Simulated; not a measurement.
Ga2Pt:

```
CELL_PARAMETERS angstrom
0.00000 2.95550 2.95550
2.95550 0.00000 2.95550
2.95550 2.95550 0.00000
ATOMIC_POSITIONS crystal
Pt 0.00000 0.00000 0.00000
Ga 0.75000 0.75000 0.75000
Ga 0.25000 0.25000 0.25000
```

Base run:

```yaml
Program: an electronic-structure code
Functional: r2SCAN
Potentials_or_basis: all-electron LAPW, scalar-relativistic
Cutoff: 285 eV (chosen from the basis error)
Basis_error_allowed: 0.002 eV/atom
k_mesh: 8 × 8 × 8
Occupations: fermi-dirac, width 0.05 eV
Spin: no spin polarisation
```

Its results: pressure 1.6 GPa.

Task: The run is repeated on the same cell with these changes: functional from r2SCAN to PBEsol. What comes out?

Result: Pressure 0.7 GPa.

Cost: of two timed runs behind this (inputs of 3 atoms), the shorter took 15 s of wall time and the longer 17 s, on 2 threads of Arm Neoverse V2. The hosts were shared, and the program was a development build.
